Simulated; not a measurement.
LaAs2

Computed with an electronic-structure code (plane waves, PAW, 500 eV cutoff): r²SCAN, scalar-relativistic, no spin polarisation, Γ-centred 6×4×4 mesh, 0.05 eV Gaussian smearing. The datasets are the program's generated set soft_2.

```
As La
1.0
     4.25950    0.00000    0.00268
     0.00000    6.97939    0.00000
    -3.06693    0.00000   10.27755
As La
8 4
Direct
  0.46622 0.34993 0.16950
  0.53378 0.84993 0.33050
  0.53378 0.65007 0.83050
  0.46622 0.15007 0.66950
  0.28563 0.62290 0.45113
  0.71437 0.12290 0.04887
  0.71437 0.37710 0.54887
  0.28563 0.87710 0.95113
  0.91197 0.68588 0.13964
  0.08803 0.18588 0.36036
  0.08803 0.31412 0.86036
  0.91197 0.81412 0.63964
```

The chain of runs began from a structure of the Materials Project database, expanded in volume; all values here are this work's own. Such entries can be computed or ordered models and not known phases.

The run above is the reference. The same cell was run again with other input settings; several of them aren't fit for production, so the rows show the settings' effect and aren't properties of the material.

| keys changed | outcome | ΔE (meV/atom) | P (GPa) | gap on the mesh (eV) | cell moment (μB) | largest force component (eV/Å) | SCF iterations | rough core-seconds | new warnings |
| --- | --- | --- | --- | --- | --- | --- | --- | --- | --- |
| none (reference) | converged | 0.0 | 0.0 | 0.32 | – | 0.001 | – | – | – |
| hamiltonian.hubbard: {"sites": [{"species": "La", "l": "f", "u_eff": 6.0}], "double_counting": "amf"} | converged | – | 0.0 | 0.33 | – | 0.001 | 10 | 400 | – |
| basis.ecutwfc: 500 → "550 eV"; hamiltonian.xc: "r2scan" → "lda" | converged | – | -4.4 | 0.11 | – | 0.122 | 8 | 150 | – |
| hamiltonian.hubbard: {"sites": [{"species": "La", "l": "f", "u_eff": 5.0}], "double_counting": "amf"} | converged | – | 0.0 | 0.33 | – | 0.001 | 10 | 300 | – |
| kpoints.mp_grid.shift: [0.5, 0.5, 0.5]; basis.ecutrho_ratio: 4 → 12 | converged | -0.2 | 0.0 | 0.64 | – | 0.006 | 8 | 240 | – |
| hamiltonian.dispersion: "d3bjatm"; hamiltonian.xc: "r2scan" → "revpbe" | converged | – | -3.1 | 0.15 | – | 0.324 | 7 | 110 | – |
| basis.xc_grid: 4 | converged | 0.0 | 0.0 | 0.32 | – | 0.001 | 8 | 210 | – |
| basis.xc_grid: 2; scf.occupations.method: "gaussian" → "tetrahedron"; scf.occupations.width: 0.05 → null | converged | 0.0 | 0.0 | 0.32 | – | 0.001 | 8 | 180 | band table not solved further; tetrahedron derivatives may miss energy slope |

These changes also left energy (to 0.1 meV/atom), pressure, gap, moment and forces as in the reference: scf.occupations.method: "gaussian" → "cold"; scf.occupations.width: 0.05 → 0.001.

ΔE is the energy with the smearing extrapolated to zero. It is left out where the change alters the Hamiltonian or the spin treatment. The varied runs start from atomic densities (corrected by the program's trained start where that serves), with the default search for lower states unless a row changes it.

Task: What happens with these changes: accuracy: "high"; hamiltonian.dispersion: "d3bjatm"?

Result: outcome converged, P (GPa) -1.0, gap on the mesh (eV) 0.32, largest force component (eV/Å) 0.004, SCF iterations 10, rough core-seconds 250.

The pair part of a dispersion correction pulls inward (a three-body part mostly pushes out), and in metals and ionic crystals with large ions it often overbinds.

Of the reference: These numbers lack spin–orbit coupling.

Hardware used for the timed runs behind this: 4 threads of Intel Xeon Platinum 8259CL (Skylake/Cascade Lake). The hosts were shared with other jobs. The program was a development build.
